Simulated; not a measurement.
# HfRh$_{3}$: levels along high-symmetry lines

```
CELL_PARAMETERS angstrom
3.91100 0.00000 0.00000
0.00000 3.91100 0.00000
0.00000 0.00000 3.91100
ATOMIC_POSITIONS crystal
Hf 0.00000 0.00000 0.00000
Rh 0.00000 0.50000 0.50000
Rh 0.50000 0.00000 0.50000
Rh 0.50000 0.50000 0.00000
```

Atom numbers follow the list: Hf1, Rh2, Rh3, Rh4.

The cell comes from COD entry 1537856, which wasn't checked; take it as a given geometry.

Spin polarisation is left out, and whether a magnetic state lies lower isn't shown here.

Spin–orbit coupling is left out, though it moves levels of the heavy atoms by tenths of an eV or more.

The calculation used DFT, PBE, all-electron LAPW, scalar-relativistic.

Sampling and basis: a Γ-centred 9×9×9 k mesh, Fermi–Dirac smearing of 0.05 eV, basis error target 0.5 meV/atom, no spin polarisation.

Points in fractions of the reciprocal vectors of this cell: Γ (0, 0, 0), X (0, 0.5, 0), M (0.5, 0.5, 0), R (0.5, 0.5, 0.5). The path joins them by straight lines in the order Γ–X–M–Γ–R–X–R–M; legs that retrace an earlier one aren't tabulated. Energies are in eV from the Fermi level.

Problem. Metal or insulator at this level of theory?

Solution. No gap opens: metallic or semimetallic.

Problem. Tabulate bands 57 to 64, counted from the lowest band of the run, along the path.

Solution. 
| k (1/Å) | point | band 57 | band 58 | band 59 | band 60 | band 61 | band 62 | band 63 | band 64 |
| --- | --- | --- | --- | --- | --- | --- | --- | --- | --- |
| 0.00 | Γ | -0.25 | -0.25 | 0.65 | 1.13 | 1.13 | 1.13 | 3.72 | 3.72 |
| 0.20 |  | -0.40 | -0.23 | 0.49 | 0.58 | 0.58 | 1.13 | 2.64 | 3.62 |
| 0.40 |  | -0.79 | -0.48 | -0.48 | -0.22 | 0.10 | 0.98 | 1.13 | 3.03 |
| 0.60 |  | -1.26 | -1.15 | -1.15 | -0.66 | -0.53 | -0.02 | 1.13 | 2.31 |
| 0.80 | X | -1.53 | -1.17 | -1.09 | -1.09 | -0.99 | 0.00 | 1.13 | 1.99 |
| 1.00 |  | -1.68 | -1.64 | -1.08 | -0.95 | -0.61 | -0.24 | 0.73 | 2.24 |
| 1.20 |  | -2.06 | -1.96 | -1.04 | -0.97 | -0.74 | -0.36 | 0.06 | 2.54 |
| 1.41 |  | -2.30 | -2.03 | -1.30 | -1.21 | -0.95 | -0.68 | -0.50 | 2.70 |
| 1.61 | M | -2.55 | -1.60 | -1.43 | -1.43 | -1.41 | -0.88 | -0.72 | 2.74 |
| 1.89 |  | -2.22 | -1.79 | -1.30 | -1.11 | -1.07 | -0.28 | -0.24 | 2.82 |
| 2.17 |  | -1.58 | -1.13 | -0.89 | -0.78 | -0.26 | 0.43 | 0.53 | 2.87 |
| 2.46 |  | -0.45 | -0.29 | 0.00 | 0.27 | 0.43 | 0.95 | 2.21 | 3.23 |
| 2.74 | Γ | -0.25 | -0.25 | 0.65 | 1.13 | 1.13 | 1.13 | 3.72 | 3.72 |
| 3.09 |  | -0.42 | -0.42 | -0.19 | -0.19 | 0.09 | 0.96 | 1.85 | 3.31 |
| 3.44 |  | -1.70 | -1.70 | -1.22 | -0.78 | -0.78 | -0.01 | 0.84 | 2.58 |
| 3.79 |  | -1.57 | -1.57 | -0.82 | -0.82 | -0.81 | 0.45 | 0.76 | 2.23 |
| 4.13 | R | -1.64 | -1.64 | 0.72 | 0.72 | 0.72 | 0.92 | 1.44 | 1.44 |
| 4.42 |  | -1.70 | -1.53 | -0.66 | -0.45 | -0.11 | 0.48 | 0.66 | 2.15 |
| 4.70 |  | -1.88 | -1.69 | -1.34 | -1.31 | -1.20 | -0.23 | 0.53 | 2.58 |
| 4.99 |  | -1.80 | -1.63 | -1.19 | -1.02 | -0.51 | -0.39 | 0.64 | 2.24 |
| 5.27 | X | -1.53 | -1.17 | -1.09 | -1.09 | -0.99 | 0.00 | 1.13 | 1.99 |
| 6.41 | R | -1.64 | -1.64 | 0.72 | 0.72 | 0.72 | 0.92 | 1.44 | 1.44 |
| 6.61 |  | -1.74 | -1.55 | 0.00 | 0.00 | 0.23 | 0.57 | 0.80 | 2.06 |
| 6.81 |  | -1.87 | -1.31 | -0.97 | -0.97 | -0.95 | -0.33 | 0.16 | 2.68 |
| 7.01 |  | -2.10 | -1.89 | -1.49 | -1.49 | -1.15 | -1.02 | -0.38 | 2.85 |
| 7.21 | M | -2.55 | -1.60 | -1.43 | -1.43 | -1.41 | -0.88 | -0.72 | 2.74 |

Timing: the run behind this (4 atoms in its input) needed 1.9 min of wall time on one thread (processor not recorded). The program was a development build.
